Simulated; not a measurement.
The cell is NaCuO2 (C2/m) from a database of computed structures; cell and atoms were relaxed with r2SCAN. The symmetry is C2/m (No. 12, monoclinic); conventional cell a = 6.390 Å, b = 2.729 Å, c = 6.076 Å, β = 120.8°, 11.38 Å³ an atom. Na is surrounded by 6 O at 2.35–2.38 Å; Cu is surrounded by 4 O at 1.83 Å; O is surrounded by 2 Cu at 1.83 Å and 3 Na at 2.35–2.38 Å.

```
Na Cu O
1.0
     3.19487   -1.36460   -0.00702
     3.19487    1.36460   -0.00702
    -3.09758    0.00000    5.22766
Na Cu O
1 1 2
Direct
  0.00000 0.00000 0.50000
  0.00000 0.00000 0.00000
  0.56811 0.56811 0.22707
  0.43189 0.43189 0.77293
```

5 runs of a PAW code on this cell differ in the functional (and in the settings that go with it). Levels are in eV from each run's valence top; v1 is the last filled band, c1 the first empty one.

Run A, mean stress -0.4 GPa (compression positive):
```tsv
point	v4	v3	v2	v1	c1	c2
Γ	-1.56	-0.76	-0.31	-0.10	3.97	6.14
C	-2.20	-2.07	-0.97	-0.86	3.05	9.60
Y₂	-1.60	-1.16	-0.97	-0.48	4.02	8.83
M₂	-1.57	-0.91	-0.66	-0.51	3.95	8.90
```

Run B, mean stress +5.7 GPa (compression positive):
```tsv
point	v4	v3	v2	v1	c1	c2
Γ	-1.83	-1.49	-1.10	-0.08	1.89	4.09
C	-1.97	-1.59	-1.01	-0.64	0.99	7.45
Y₂	-1.88	-1.67	-1.22	-0.33	1.93	6.72
M₂	-1.62	-1.28	-1.20	-0.42	1.87	6.78
```

Run C, mean stress -0.6 GPa (compression positive):
```tsv
point	v4	v3	v2	v1	c1	c2
Γ	-1.56	-0.74	-0.29	-0.10	4.76	6.89
C	-2.19	-2.09	-0.97	-0.88	3.83	10.36
Y₂	-1.62	-1.15	-0.95	-0.49	4.81	9.59
M₂	-1.59	-0.89	-0.67	-0.50	4.73	9.66
```

Run D, mean stress -1.7 GPa (compression positive):
```tsv
point	v4	v3	v2	v1	c1	c2
Γ	-1.72	-1.08	-0.65	-0.09	3.35	5.76
C	-2.21	-1.83	-1.01	-0.76	2.42	9.19
Y₂	-1.48	-1.40	-1.28	-0.40	3.40	8.42
M₂	-1.37	-1.22	-0.84	-0.54	3.33	8.49
```

Run E, mean stress 0.0 GPa (compression positive):
```tsv
point	v4	v3	v2	v1	c1	c2
Γ	-1.85	-1.38	-0.98	-0.08	2.24	4.71
C	-2.05	-1.62	-1.02	-0.66	1.32	8.10
Y₂	-1.77	-1.57	-1.23	-0.33	2.28	7.34
M₂	-1.52	-1.20	-1.16	-0.44	2.21	7.40
```

Question: Match the runs to PBE, r2SCAN, r2SCANh, HSE06, PBE0.

Answer: A is HSE06, B is PBE, C is PBE0, D is r2SCANh, E is r2SCAN. In order of the gap: PBE 0.51, r2SCAN 0.86, r2SCANh 1.93, HSE06 2.52, PBE0 3.28 eV. The stress vanishes for r2SCAN, which relaxed the cell.

The values are computed, spin-unpolarised, and not measurements.

The stress of a hybrid is loosely converged in these runs.

The meshes of the hybrids are coarse, so their gaps aren't converged to the digits shown.

Wall times with 4 atoms in the input: PBE band structure, 13 s; r2SCAN single point, 30 s; PBE relaxation, 77 s; r2SCAN relaxation, 1.8 min; PBE0 single point, 5.5 min; HSE06 single point, 5.6 min; r2SCANh single point, 6.6 min. They ran on 2 threads of Arm Neoverse N1. Launch command: `dft run input.yaml --threads 2 --pin off --max-ram 2211MiB --backend cpu --events-out ev --progress --plain --runs-dir out`. This isn't a like-for-like benchmark. The hosts were shared, so the times are rough. The program was a development build.
